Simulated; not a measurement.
Runs of the program on Mo2C. It takes space group P-3m1 (No. 164, trigonal). Conventional cell: a = 3.056 Å, b = 3.056 Å, c = 4.639 Å, α = 90.00°, β = 90.00°, γ = 120.00°. Mo (site symmetry 3m) has 3 C at 2.11 Å as nearest neighbours. C (site symmetry -3m) is surrounded by 6 Mo at 2.11 Å. The cell comes from a database or a generator and needn't be the stable form of this composition.

```tsv
level	U	hubbard projectors	double counting	gap on the mesh (eV)	pressure (GPa)	largest force (eV/Å)
r2SCAN+U	Mo d U = 4 eV	ortho-atomic (the default)	fll (the default)	none	0.0	0.07
r2SCAN+U	Mo d U = 3 eV	ortho-atomic (the default)	fll (the default)	none	(a)	0.07
r2SCAN	-	-	-	none	-0.3	(b)
r2SCAN+U	Mo d U = 5 eV	ortho-atomic (the default)	fll (the default)	none	0.3	0.06
r2SCAN+U	Mo d U = 1 eV	ortho-atomic (the default)	fll (the default)	none	-0.3	0.06
r2SCAN+U	Mo d U = 6 eV	ortho-atomic (the default)	fll (the default)	none	1.6	0.03
r2SCAN+U	Mo d U = 2 eV	ortho-atomic (the default)	fll (the default)	none	-0.3	0.07
```

Alike in all rows: task projected density of states; potentials or basis built-in PAW; no spin polarisation; cell as given; k mesh 10 × 10 × 6; cutoff (eV) 500; smearing fermi-dirac 0.05 eV.

Question: Fill in the values left out.

Answer: (a) -0.2; (b) 0.05.

Caveats: the PAW data sets come from PBE, with cores solved anew for the run's functional, which leaves a small shift of forces and pressure; the density of states is complete only up to the lowest level of the last band computed; U without spin polarisation on a metal has little footing (some runs); the U is typed as a test and isn't derived for this compound (some runs).

A k mesh can miss the band edges, and the runs leave out spin-orbit coupling on Mo.

A gap of «none» marks a metal or a gap under the smearing width.

Run times: 7 timed runs behind this (inputs of 3 atoms) needed 9.4 to 13 s of wall time each (median 11 s), on 2 threads of Arm Neoverse V1. Launch command: `dft run input.yaml --threads 2 --pin off --max-ram 5632MiB --backend cpu --events-out ev --progress --plain --runs-dir out`. The hosts were shared, and the program was a development build.
